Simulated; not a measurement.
Two inputs for V2O5

This input was run with an electronic-structure code:

```yaml
crystal:
  lattice:
    - [3.571, 0.0, 0.0]
    - [0.0, 11.544, 0.0]
    - [0.0, 0.0, 4.383]
  atoms:
    - { symbol: V, position: [0.0, 0.35123, 0.8914] }
    - { symbol: V, position: [0.0, 0.64877, 0.8914] }
    - { symbol: V, position: [0.5, 0.85123, 0.1086] }
    - { symbol: V, position: [0.5, 0.14877, 0.1086] }
    - { symbol: O, position: [0.0, 0.1809, 0.0028] }
    - { symbol: O, position: [0.0, 0.8191, 0.0028] }
    - { symbol: O, position: [0.5, 0.6809, 0.9972] }
    - { symbol: O, position: [0.5, 0.3191, 0.9972] }
    - { symbol: O, position: [0.0, 0.3545, 0.5303] }
    - { symbol: O, position: [0.0, 0.6455, 0.5303] }
    - { symbol: O, position: [0.5, 0.8545, 0.4697] }
    - { symbol: O, position: [0.5, 0.1455, 0.4697] }
    - { symbol: O, position: [0.0, 0.5, 0.9992] }
    - { symbol: O, position: [0.5, 0.0, 0.0008] }
kpoints:
  mp_grid: { grid: [6, 2, 5] }
scf:
  occupations: { method: fermi_dirac, width: 0.02 }
hamiltonian:
  xc: pbe
  pseudopotentials: { kind: paw, frozen_core: stored }
  hubbard: { sites: [{ species: V, l: d, u_eff: 2.0 }], double_counting: amf }
output:
  forces: true
  stress: true
  populations: true
  efg: { quadrupole_moments_barn: { V: -0.052, O: -0.02558 } }
```

It converged. Of its output the block on the nuclei alone is shown, without the SCF iterations, energies, forces and stress (one atom of each set):

```
--- PAW observables at the nuclei: V_zz in 10²¹ V/m², potentials from the cell's mean, atoms counted from 1 ---
  atom   1  V  V_zz =    -0.758025   η = 0.2123   by run symmetry: allowed   C_q = +0.9531 MHz
            electrostatic potential = -2685.077769 V   contact ρ = none
  atom   5  O  V_zz =    -5.267756   η = 0.7065   by run symmetry: allowed   C_q = +3.2582 MHz
            electrostatic potential = -619.939185 V   contact ρ = none
  atom   9  O  V_zz =    -0.861661   η = 0.8883   by run symmetry: allowed   C_q = +0.5330 MHz
            electrostatic potential = -619.926938 V   contact ρ = none
  atom  13  O  V_zz =    -5.834683   η = 0.2047   by run symmetry: allowed   C_q = +3.6089 MHz
            electrostatic potential = -620.054855 V   contact ρ = none
```

Q: Can these gradients be trusted, and how do they compare with a run on standard settings?

A: Yes, as results of these settings. Against the standard input the change is `hamiltonian.hubbard`: not typed → {sites: [{species: V, l: d, u_eff: 2.0}], double_counting: amf}. A site carries the number of its first atom; V_zz in 10²¹ V/m².

```tsv
site	V_zz standard	η standard	V_zz here	η here
V	-0.70	0.33	-0.76	0.21
O5	-5.30	0.70	-5.27	0.71
O9	-1.14	0.75	-0.86	0.89
O13	-6.25	0.01	-5.83	0.20
```

The largest change of V_zz is on O13, from -6.25 to -5.83. In per cent, |V_zz| changes by +8 on V, -24 to -1 on O (all sites that start above 0.5). Where |V_zz| stays above 0.1, η moves most on O13, from 0.01 to 0.20. SCF iterations: 10 and 13.

Run times: of two timed runs behind this (inputs of 14 atoms), the shorter needed 13 s of wall time and the longer 19 s, on one thread of AMD EPYC 9R14 (Zen 4). Launch command: `dft run input.yaml --threads 1 --pin off --max-ram 3072MiB --backend cpu --events-out ev --progress --plain --runs-dir out`. The hosts were shared, so the times are rough. The program was a development build.
